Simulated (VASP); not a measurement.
H4CN2O:

```
CELL_PARAMETERS angstrom
5.57800 0.00000 0.00000
0.00000 5.57800 0.00000
0.00000 0.00000 4.68600
ATOMIC_POSITIONS crystal
H 0.25972 0.75972 0.28417
H 0.75972 0.74028 0.71583
H 0.74028 0.24028 0.28417
H 0.24028 0.25972 0.71583
H 0.14352 0.64352 0.96296
H 0.64352 0.85648 0.03704
H 0.85648 0.35648 0.96296
H 0.35648 0.14352 0.03704
C 0.00000 0.50000 0.33036
C 0.50000 0.00000 0.66964
N 0.14597 0.64597 0.18043
N 0.64597 0.85403 0.81957
N 0.85403 0.35403 0.18043
N 0.35403 0.14597 0.81957
O 0.00000 0.50000 0.60195
O 0.50000 0.00000 0.39805
```

The cell comes from a database or a generator and needn't be the stable form of this composition.

Base run:

| Item | Value |
| --- | --- |
| Program | VASP 6.6.1 |
| Functional | r2SCAN |
| Potentials or basis | VASP PAW PBE potentials, release 64 (H, C, N, O) |
| Cutoff | 520 eV |
| k mesh | 4 × 4 × 5 |
| Occupations | fermi-dirac, width 0.02 eV |
| Spin | no spin polarisation |

Its results: band gap on the k mesh 5.56 eV, direct; pressure -1.9 GPa; largest force 0.284 eV/Å.

Q: The run is repeated on the same cell with these changes: functional from r2SCAN to PBE; further incar settings from LREAL = Auto; ALGO = Normal; EDIFF = 1e-08; NBANDS = 38 to LREAL = Auto; ALGO = Normal; EDIFF = 1e-07; NBANDS = 38. What comes out?

A: Band gap on the k mesh 5.13 eV, direct; pressure 1.0 GPa; largest force 0.309 eV/Å.

Caveats: an odd mesh through Γ misses points on the zone boundary, where band edges often lie; the PAW data sets were made with another functional, which shifts forces and pressure a little (some runs).

Of two timed runs behind this (inputs of 16 atoms), the shorter took 76 s of wall time and the longer 4.7 min, on one MPI rank of AMD EPYC 9R45 (Zen 5). Of these: PBE single point, 76 s. Launch command: `mpirun -np 1 vasp_std > vasp.out`. The hosts were shared with other jobs.
